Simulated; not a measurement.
Random displacements in GaN

The calculation used DFT PBE, scalar-relativistic, plane waves, PAW. Cutoff 420 eV, Γ-centred 6×6×6 k-points, Gaussian smearing of 0.05 eV. No spin polarisation. Energies are free energies at this smearing, counted from the undisturbed cell; pressure is positive in compression.

The starting cell (relaxed at this level; this zinc-blende form isn't the usual structure):

```
Ga N
1.0
     4.54848    0.00000    0.00000
     0.00000   -4.54848    0.00000
     0.00000    0.00000   -4.54848
Ga N
4 4
Direct
  0.00000 0.00000 0.00000
  0.50000 0.50000 0.00000
  0.50000 0.00000 0.50000
  0.00000 0.50000 0.50000
  0.75000 0.75000 0.75000
  0.25000 0.25000 0.75000
  0.25000 0.75000 0.25000
  0.75000 0.25000 0.25000
```

The atoms are displaced (Å, in the unstrained cell):

```tsv
atom	ux	uy	uz
Ga1	0.061	-0.021	-0.004
Ga2	0.072	0.063	-0.052
Ga3	-0.006	0.027	0.042
Ga4	0.085	0.002	0.059
N5	-0.039	0.117	-0.006
N6	-0.035	-0.118	0.043
N7	-0.029	-0.027	-0.085
N8	-0.109	-0.043	0.003
```

Strain (Voigt, engineering shear): (-0.0476, 0.0294, 0.0196, -0.0347, 0.0772, 0.0946).

**Question.** What are the energy change, the stress and the forces?

**Answer.** ΔE = 237.9 meV/atom; stress (xx, yy, zz, yz, xz, xy; compression positive) (12.72, 4.31, 5.37, 3.36, -15.67, -16.42) GPa; gap on the mesh 0.93 eV.
| atom | Fx (eV/Å) | Fy | Fz |
| --- | --- | --- | --- |
| Ga1 | -0.83 | 0.19 | 0.63 |
| Ga2 | -0.79 | -2.19 | 0.87 |
| Ga3 | 1.99 | -1.85 | -2.99 |
| Ga4 | -1.41 | -0.51 | -1.61 |
| N5 | 0.71 | -1.64 | 0.39 |
| N6 | -0.11 | 2.67 | -0.30 |
| N7 | -1.06 | 1.15 | 3.36 |
| N8 | 1.50 | 2.18 | -0.34 |

Cost: 1 run of about 0.32 core-minutes, on Intel Xeon 6975P-C (Granite Rapids) (shared hosts).